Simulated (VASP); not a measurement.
Runs of VASP 6.6.1 on TaC. Symmetry: Fm-3m, No. 225, cubic system. Conventional cell: a = 4.446 Å, b = 4.446 Å, c = 4.446 Å, α = 90.00°, β = 90.00°, γ = 90.00°. Ta (site symmetry m-3m) is surrounded by 6 C at 2.22 Å. C (site symmetry m-3m) is surrounded by 6 Ta at 2.22 Å. 

```csv
task,level,potentials or basis,spin,cell,k mesh,cutoff (eV),smearing,atoms held fixed (from 0),k mesh for the DOS,other keys,gap on the mesh (eV),pressure (GPa)
single point,revPBE,"VASP PAW PBE potentials, release 64 (Ta_pv, C_h)","SOC, no magnetisation",as given,7 × 7 × 7,900,gaussian 0.05 eV,-,-,ALGO = Normal,-,10.7
single point,PBE,"VASP PAW PBE potentials, release 64 (Ta_sv_GW, C_GW)",off,as given,10 × 10 × 10,550,gaussian 0.02 eV,-,-,-,none,(a)
density of states,PBE,"VASP PAW PBE potentials, release 64 (Ta_pv, C_s)",off,as given,10 × 10 × 10,400,gaussian 0.05 eV,-,-,-,none,7.2
relaxation of the atoms,PBE+D4,"VASP PAW PBE potentials, release 64 (Ta, C)","SOC, no magnetisation",atoms relaxed from: cell strained at random at fixed volume,7 × 7 × 7,500,tetrahedron,[0],-,-,-,2.3
```

Question: Fill in the values left out.

Answer: (a) 6.4.

Caveats: the cutoff is under 1.25 times the usual one of these potentials, so pressure, stress and relaxed cells hold a basis-set (Pulay) error (some runs); the PAW data sets were made with another functional, which shifts forces and pressure a little (some runs); the relaxation stopped at its first step, so nothing moved (some runs).

A k mesh can miss the band edges, and rows without SOC leave out spin-orbit coupling on Ta.

A gap of «none» marks a metal or a gap under the smearing width.

The runs don't all hold the same shells in valence.

Cost: 4 timed runs behind this (inputs of 2 atoms) took 30 s to 5.2 min of wall time each, on one MPI rank of AMD EPYC 7571. Of these: PBE single point, 40 s; revPBE single point with spin-orbit coupling, 4.9 min; PBE+D4 relaxation with spin-orbit coupling, 5.2 min. Launch command of the longest: `mpirun -np 1 vasp_ncl > vasp.out`. Each time covers all that its run computed. The hosts were shared with other jobs, which can slow a run.
